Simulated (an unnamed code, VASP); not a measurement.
# Sn24O47 (V_O hop (2.6 A)) in two plane-wave programs, part 2 of 3

Aim: how closely do two programs agree when they are given the same cell, functional and k mesh? The unnamed-code run is a path of several images between two structures; VASP solves one of them, and the two are compared there.

VASP 6.6.1 and the unnamed code.

So far: The starting structure; the unnamed code: path of images, PBEsol.

**3. VASP: single point, PBEsol, pair 1**

Level of this step: PBEsol; plane waves and PAW (Sn_d, O) (VASP).

The same cell, functional and mesh now go to VASP, with its own data sets.

Lines of VASP's logs that name or quote its potential files are left out.

The input, INCAR:

```
SYSTEM = Sn24O47
PREC = Accurate
ENCUT = 520
EDIFF = 1E-06
NELM = 120
ISMEAR = 0
SIGMA = 0.01
LREAL = Auto
ALGO = Normal
GGA = PS
NBANDS = 358
LORBIT = 11
LWAVE = .FALSE.
LCHARG = .FALSE.
ISIF = 2
ISYM = 0
LASPH = .TRUE.
GGA_COMPAT = .FALSE.
EFERMI = MIDGAP
```

The input, POSCAR:

```
Sn24O47
1.0
    9.5356239186      0.0000000000      0.0000000000
    0.0000000000      9.5356239186      0.0000000000
    0.0000000000      0.0000000000      9.6357077492
Sn O
24 47
Direct
    0.2484738304      0.2475212970      0.1666515882
    0.9998464705      0.9997184243      0.0004177171
    0.2524943329      0.2509456141      0.5004832157
    0.0001072819      0.0004207381      0.3344907384
    0.2485443029      0.2476329834      0.8344171709
    0.0001935898      0.0004983418      0.6663117196
    0.2484911339      0.7515859540      0.1659798161
    0.0000514911      0.4994853028      0.0004153302
    0.2486895478      0.7506703348      0.5004069369
    0.0003113588      0.4989471104      0.3336035176
    0.2483843763      0.7514698630      0.8348319822
    0.0003659960      0.4987492209      0.6671818166
    0.7511719276      0.2489393479      0.1668043533
    0.5004855519      0.9995713967      0.0004099336
    0.7479123611      0.2509939591      0.5004038235
    0.5008799677      0.9993856721      0.3336171129
    0.7510659041      0.2488145527      0.8340293426
    0.5006691791      0.9994438749      0.6672748040
    0.7519204890      0.7509003146      0.1666000092
    0.5014903105      0.4981159115      0.0003906304
    0.7507555941      0.7492973780      0.5003736233
    0.4968445736      0.5035115731      0.3217358891
    0.7520511569      0.7509940683      0.8340046429
    0.4969472413      0.5035057004      0.6790850418
    0.0937585215      0.3992784355      0.1669849317
    0.4014797598      0.0941228395      0.1675194020
    0.1522132178      0.1506298919      0.0003295036
    0.3466170676      0.3450111947      0.0007571836
    0.0960949182      0.4009079042      0.5003552542
    0.4023003668      0.0951955538      0.5003948984
    0.1536973367      0.1518614841      0.3351126958
    0.3445252275      0.3489569249      0.3308124409
    0.0941052214      0.3996735853      0.8340251914
    0.4020102966      0.0947704112      0.8334687196
    0.1537242883      0.1519019639      0.6656904886
    0.3444481481      0.3492481487      0.6703850063
    0.0967946102      0.9035530421      0.1683630349
    0.4016456640      0.5995954799      0.1598971285
    0.1515241176      0.6535526205      0.0003529580
    0.3462562102      0.8483020166      0.0004533139
    0.0973157087      0.9020742715      0.5003903320
    0.1596847792      0.6462555626      0.3329322644
    0.3544527373      0.8391217049      0.3339386253
    0.0966814555      0.9034583446      0.8324627738
    0.4010654188      0.5990078938      0.8408974422
    0.1605456563      0.6454038092      0.6672985698
    0.3536139878      0.8399747167      0.6674658642
    0.5980819974      0.4024837843      0.1644705341
    0.9033803214      0.0969739377      0.1682198176
    0.6540489698      0.1522538024      0.0003954043
    0.8474846606      0.3458211050      0.0004362938
    0.5665396461      0.4263100175      0.5004742906
    0.9019660458      0.0973920540      0.5003970778
    0.6479498408      0.1592231419      0.3346073878
    0.8395213641      0.3525513410      0.3356571291
    0.5980353303      0.4023802777      0.8363827764
    0.9033280961      0.0968945512      0.8326127368
    0.6473687566      0.1598365260      0.6658171010
    0.8401003509      0.3520023471      0.6655642914
    0.5998167554      0.9050252059      0.1669485047
    0.9046179960      0.5975518800      0.1674998912
    0.6548101155      0.6531069234      0.0000843737
    0.8489947872      0.8473899630      0.0005090441
    0.5995966335      0.9045533961      0.5004753284
    0.9054437417      0.5982147627      0.5004366182
    0.6512847039      0.6550452339      0.3321867042
    0.8484571192      0.8467033798      0.3343833254
    0.6002314111      0.9054091346      0.8337151986
    0.9052808787      0.5981016081      0.8331837379
    0.6516332914      0.6550325446      0.6683191487
    0.8485261236      0.8467686088      0.6664637583
```

The input, KPOINTS:

```
Points of the shifted mesh
1
Reciprocal
 0.2500000000  0.2500000000  0.2500000000 1
```

The projector-augmented-wave data sets are Sn_d and O (PBE family, release 64).

On the command line:

```
$ export OMP_NUM_THREADS=3
$ mpirun -np 1 vasp_std
```

Numbers of over 12 decimals in the logs are rounded to 6 here.

Log:

```text
[banner, memory and clock lines left out]
running    1 mpi-ranks, on    1 nodes
[...]
Offloading initialized ...    1 GPUs detected
[...]
|                                                                             |
|               ----> ADVICE to this user running VASP <----                  |
|                                                                             |
|     You enforced a specific xc type in the INCAR file but a different       |
|     [... a line on the potential file left out ...]
|     I HOPE YOU KNOW WHAT YOU ARE DOING!                                     |
|                                                                             |

 LDA part: xc-table for (Slater+PW92), standard interpolation
 POSCAR, INCAR and KPOINTS ok, starting setup
[...]
entering main loop
       N       E                     dE             d eps       ncg     rms          rms(c)
DAV:   1     0.139726943964E+05    0.13973E+05   -0.23140E+05   716   0.274E+03
DAV:   2     0.303421263589E+04   -0.10938E+05   -0.10537E+05   716   0.868E+02
DAV:   3    -0.875243257261E+02   -0.31217E+04   -0.29739E+04   748   0.352E+02
DAV:   4    -0.508342153617E+03   -0.42082E+03   -0.41153E+03   824   0.136E+02
[...]
DAV:  14    -0.466341412164E+03   -0.20944E-05   -0.55471E-05  1000   0.285E-02    0.122E-02
DAV:  15    -0.466341408990E+03    0.31740E-05   -0.22745E-05   944   0.192E-02    0.467E-03
DAV:  16    -0.466341408268E+03    0.72245E-06   -0.75792E-06   664   0.966E-03
   1 F= -.46634141E+03 E0= -.46634141E+03  d E =0.000000E+00
```

OUTCAR, selected parts (step 3):

```text
 POSITION                                       TOTAL-FORCE (eV/Angst)
 -----------------------------------------------------------------------------------
      2.36935      2.36027      1.60581        -0.006126      0.023197      0.012904
      9.53416      9.53294      0.00402        -0.011981      0.016182     -0.002251
      2.40769      2.39292      4.82251        -0.074564     -0.058274     -0.004260
      0.00102      0.00401      3.22306        -0.043077      0.030062      0.044693
      2.37002      2.36133      8.04020        -0.001690      0.023339     -0.007628
      0.00185      0.00475      6.42038        -0.049986      0.023203     -0.041283
      2.36952      7.16684      1.59933         0.010624     -0.009852     -0.008053
      0.00049      4.76290      0.00400        -0.018868      0.012558      0.000792
      2.37141      7.15811      4.82177         0.177665     -0.177062      0.005798
      0.00297      4.75777      3.21451        -0.016573      0.004848      0.002465
      2.36850      7.16573      8.04420         0.011022     -0.010930      0.005458
      0.00349      4.75589      6.42877        -0.018715      0.004450     -0.004660
      7.16289      2.37379      1.60728        -0.061540      0.069182      0.027319
      4.77244      9.53154      0.00395        -0.011173      0.023492      0.001664
[...]
-----------------------------------------------------------------------------------
    total drift:                               -0.046968      0.034714      0.002456

  FREE ENERGIE OF THE ION-ELECTRON SYSTEM (eV)
  ---------------------------------------------------
  free  energy   TOTEN  =      -466.3414082678 eV

  energy  without entropy=     -466.3414082678  energy(sigma->0) =     -466.34140827
```

The run ends at a pressure of 2.47 GPa, with forces up to 2.0 eV/Å.

**4. Comparison**

Known differences besides the potentials themselves: fixed occupations in the unnamed code, narrow Gaussian smearing in VASP; the cutoff is 420 eV in the unnamed code and 520 eV in VASP (PREC = Accurate, projectors in real space); the unnamed code makes its cores anew for this functional, VASP keeps those of its PBE data sets. Total energies have different zeros and are not compared.

Forces on 7 of the 71 atoms, those with the largest forces and the largest differences (eV/Å; atoms numbered as in POSCAR):

```
atom        unnamed x, y, z           VASP x, y, z
 Sn9  0.136, -0.131, -0.001   0.178, -0.177, 0.006
Sn15   -0.269, 0.265, 0.002   -0.302, 0.289, 0.007
Sn22   -0.064, 0.024, 0.393   -0.100, 0.065, 0.428
Sn24  -0.065, 0.036, -0.379  -0.101, 0.074, -0.406
 O48   -0.084, 0.073, 0.138   -0.059, 0.050, 0.143
 O52  1.422, -1.252, -0.015  1.473, -1.306, -0.014
 O56  -0.085, 0.077, -0.142  -0.060, 0.054, -0.140
```

The forces differ by 14 meV/Å r.m.s., which is 9.3 % of the r.m.s. force of 0.150 eV/Å (both taken over all components).

**5. The unnamed code: path of images, PBEsol**

With cell and atoms fixed, the geometry can't cause a difference; cores, projectors, grids and the points listed under the comparison can.

The unnamed-code run is a path of several images between two structures; VASP solves one of them, and the two are compared there.

This is the run of step 2 again, met here at its other cell.

**6. VASP: single point, PBEsol, pair 2**

The same cell, functional and mesh now go to VASP, with its own data sets.

INCAR is that of step 3.

The input, POSCAR:

```
Sn24O47
1.0
    9.5356239186      0.0000000000      0.0000000000
    0.0000000000      9.5356239186      0.0000000000
    0.0000000000      0.0000000000      9.6357077492
Sn O
24 47
Direct
    0.2478263636      0.2472307025      0.1665631671
    0.9998054663      0.9997449564      0.0004053672
    0.2539908265      0.2528917898      0.5004527042
    0.0005139674      0.0003184899      0.3335103226
    0.2478797423      0.2472895345      0.8344518337
    0.0005933539      0.0003902209      0.6672870501
    0.2477174037      0.7523534969      0.1658331740
    0.0000097529      0.4996548774      0.0004113865
    0.2442193631      0.7550418370      0.5003993609
    0.0002241070      0.4993422602      0.3335883657
    0.2476330883      0.7522564922      0.8349843322
    0.0003157633      0.4991490898      0.6672096298
    0.7520738088      0.2480193242      0.1663245754
    0.5003255205      0.9995298682      0.0004078579
    0.7542925415      0.2446976747      0.5004002950
    0.5004270345      0.9995291341      0.3336043479
    0.7519763847      0.2479216903      0.8344981198
    0.5002270476      0.9996267680      0.6672654638
    0.7521893755      0.7515295340      0.1665445904
    0.5009816915      0.4983695918      0.0004151226
    0.7496851869      0.7486883985      0.5004010214
    0.4979121493      0.5032280049      0.3120122650
    0.7522669792      0.7516026283      0.8341106029
    0.4978862464      0.5031710605      0.6888139587
    0.0934231475      0.3994557705      0.1671779637
    0.4008133115      0.0935884225      0.1674725969
    0.1516017213      0.1506321990      0.0002775095
    0.3464070131      0.3454651765      0.0007666277
    0.0961748290      0.4010167591      0.5003438383
    0.4018548794      0.0954703130      0.5003719629
    0.1533187563      0.1521862662      0.3355147421
    0.3456440846      0.3485502394      0.3280979542
    0.0938751368      0.3999020969      0.8338131676
    0.4012921475      0.0941459109      0.8335013067
    0.1533514757      0.1522402742      0.6651065149
    0.3456832010      0.3486022549      0.6731725545
    0.0968065653      0.9035567125      0.1683074085
    0.4004487837      0.6006997601      0.1579602702
    0.1513356664      0.6538146904      0.0002889253
    0.3460011666      0.8484473663      0.0005180730
    0.0957259858      0.9035291318      0.5003909547
    0.1613090043      0.6456678716      0.3340079508
    0.3550077089      0.8374317263      0.3352350532
    0.0967051561      0.9034593933      0.8325067768
    0.4001252600      0.6003575696      0.8428691707
    0.1621655817      0.6448968680      0.6660800812
    0.3542529601      0.8382610376      0.6663039361
    0.5998304934      0.4010201150      0.1610630003
    0.9034871838      0.0968574273      0.1683828570
    0.6543255117      0.1515187692      0.0003057378
    0.8482217912      0.3455070196      0.0005111197
    0.5305768184      0.4580767905      0.5004792720
    0.9036604289      0.0955761267      0.5003948984
    0.6468688418      0.1609921923      0.3353030295
    0.8377407780      0.3536724003      0.3365317924
    0.5997309719      0.4009114697      0.8397974711
    0.9034195427      0.0967844378      0.8324326774
    0.6462344837      0.1617135924      0.6649137943
    0.8384196009      0.3530698178      0.6648823487
    0.5996254727      0.9051527277      0.1672339014
    0.9050165017      0.5982535646      0.1675381863
    0.6542414060      0.6532712545      0.0000857228
    0.8489720305      0.8479858339      0.0005617647
    0.5996052328      0.9046315242      0.5004856027
    0.9052829761      0.5987447752      0.5004531193
    0.6517718246      0.6540109020      0.3303290306
    0.8482838741      0.8472056017      0.3347171878
    0.6000799789      0.9056270543      0.8334335379
    0.9055889865      0.5987472921      0.8331504243
    0.6519009194      0.6540745580      0.6700859105
    0.8483628412      0.8472663214      0.6662906521
```

KPOINTS is that of step 3.

Log:

```text
[banner, memory and clock lines left out]
running    1 mpi-ranks, on    1 nodes
[...]
Offloading initialized ...    1 GPUs detected
[...]
[... a notice as in an earlier step ...]

 LDA part: xc-table for (Slater+PW92), standard interpolation
 POSCAR, INCAR and KPOINTS ok, starting setup
[...]
entering main loop
       N       E                     dE             d eps       ncg     rms          rms(c)
DAV:   1     0.139385134114E+05    0.13939E+05   -0.23194E+05   716   0.274E+03
DAV:   2     0.302573391737E+04   -0.10913E+05   -0.10515E+05   716   0.870E+02
DAV:   3    -0.915652654099E+02   -0.31173E+04   -0.29595E+04   762   0.353E+02
DAV:   4    -0.508825278830E+03   -0.41726E+03   -0.40774E+03   824   0.137E+02
[...]
DAV:  15    -0.465260748636E+03    0.65185E-06   -0.14297E-05   872   0.152E-02    0.567E-03
DAV:  16    -0.465260747552E+03    0.10842E-05   -0.48234E-06   656   0.886E-03    0.303E-03
DAV:  17    -0.465260747406E+03    0.14655E-06   -0.16758E-06   464   0.461E-03
   1 F= -.46526075E+03 E0= -.46526075E+03  d E =0.000000E+00
```

OUTCAR, selected parts (step 6):

```text
 POSITION                                       TOTAL-FORCE (eV/Angst)
 -----------------------------------------------------------------------------------
      2.36318      2.35750      1.60495        -0.013605      0.000522      0.002220
      9.53377      9.53319      0.00391        -0.013576      0.018407     -0.001243
      2.42196      2.41148      4.82222        -0.020017     -0.018633     -0.006139
      0.00490      0.00304      3.21361        -0.034454      0.015601      0.031407
      2.36369      2.35806      8.04053        -0.013848      0.002118      0.003292
      0.00566      0.00372      6.42978        -0.036577      0.014629     -0.026070
      2.36214      7.17416      1.59792        -0.014836      0.016537     -0.008871
      0.00009      4.76452      0.00396        -0.013813      0.007599      0.000575
      2.32878      7.19980      4.82170         0.062781     -0.058150      0.001293
      0.00214      4.76154      3.21436        -0.008717      0.006267      0.003792
      2.36134      7.17323      8.04567        -0.021470      0.021283      0.015474
      0.00301      4.75970      6.42904        -0.011488      0.006420     -0.005199
      7.17149      2.36502      1.60266        -0.042108      0.038353      0.017020
      4.77092      9.53114      0.00393        -0.005989      0.015259      0.000703
[...]
-----------------------------------------------------------------------------------
    total drift:                                0.001830      0.041353     -0.026810

  FREE ENERGIE OF THE ION-ELECTRON SYSTEM (eV)
  ---------------------------------------------------
  free  energy   TOTEN  =      -465.2607474056 eV

  energy  without entropy=     -465.2607474056  energy(sigma->0) =     -465.26074741
```

The run ends at a pressure of 4.40 GPa, with forces up to 1.8 eV/Å.

**7. Comparison**

Forces on 9 of the 71 atoms, those with the largest forces and the largest differences (eV/Å; atoms numbered as in POSCAR):

```
atom        unnamed x, y, z           VASP x, y, z
 Sn9   0.032, -0.026, 0.000   0.063, -0.058, 0.001
Sn15   -0.107, 0.104, 0.001   -0.133, 0.125, 0.003
Sn22   -0.131, 0.096, 0.150   -0.148, 0.106, 0.170
Sn24  -0.132, 0.102, -0.125  -0.144, 0.118, -0.150
 O36  -0.072, 0.069, -0.049  -0.064, 0.081, -0.057
 O45   -0.010, 0.003, 0.003   -0.039, 0.033, 0.016
 O48   -0.060, 0.052, 0.100   -0.030, 0.022, 0.096
 O52  1.309, -1.187, -0.020  1.332, -1.221, -0.019
 O56  -0.058, 0.055, -0.104  -0.027, 0.026, -0.101
```

The forces differ by 13 meV/Å r.m.s., which is 9.8 % of the r.m.s. force of 0.129 eV/Å (both taken over all components).

**8. The unnamed code: path of images, PBEsol**

With cell and atoms fixed, the geometry can't cause a difference; cores, projectors, grids and the points listed under the comparison can.

The unnamed-code run is a path of several images between two structures; VASP solves one of them, and the two are compared there.

This is the run of step 2 again, met here at its other cell.

[end of part 2 of 3]

[Lines on the potential files, build, host, timing and source positions are cut from VASP's logs without a mark.]

[Logs are printed without paths, hosts, clocks, repeated set-up lines and the standing remarks that a program may print on its own settings, such as how far it seeks lower states.]

[Hosts, paths, dates, database ids (printed as entryN), source tags and the programs' standing remarks are cut or masked in the printed files.]

[VASP runs that did not converge can be left out without a line of their own.]
